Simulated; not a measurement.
Runs of the program on SrAs2Ru2. The structure is tetragonal, space group I4/mmm (No. 139). Conventional cell: a = 4.175 Å, b = 4.175 Å, c = 11.401 Å, α = 90.00°, β = 90.00°, γ = 90.00°. Around Ru (site symmetry -4m2) lie 4 As at 2.42 Å. Sr (site symmetry 4/mmm) has 8 As at 3.37 Å and 8 Ru at 3.53 Å as nearest neighbours. As (site symmetry 4mm) is surrounded by 4 Ru at 2.42 Å. The cell is a database's computed one.

```csv
level,pressure (GPa),relaxed volume (Å³/atom)
RPBE+D3(BJ),0.0,15.72
RPBE+D4,0.0,(a)
PBEsol+D3(BJ),0.0,18.00
PBEsol+D4,0.0,18.49
```

Alike in all rows: task relaxation of cell and atoms; potentials or basis built-in PAW; no spin polarisation; cell relaxed; k mesh 9 × 9 × 9; cutoff (eV) 420; smearing fermi-dirac 0.05 eV.

Fill in the values left out.

(a) 19.20.

Caveats: the plane-wave basis is chosen anew once the cell has moved, so the energies of steps on either side of that aren't comparable; the PAW data sets come from PBE, with cores solved anew for the run's functional, which leaves a small shift of forces and pressure; the volume moved by over 15 % (some runs); pairwise dispersion overbinds metals, which lowers pressure and volume (some runs).

Runs at the PBE level aren't shown here.

Wall-clock times with 5 atoms in the input: RPBE+D4 cell relaxation, 42 s; PBEsol+D3(BJ) cell relaxation, 50 s; PBEsol+D4 cell relaxation, 60 s; RPBE+D3(BJ) cell relaxation, 62 s. They ran on 2 threads of Intel Xeon Platinum 8259CL (Skylake/Cascade Lake). Each time covers all that its run computed. The hosts were shared, and the program was a development build.
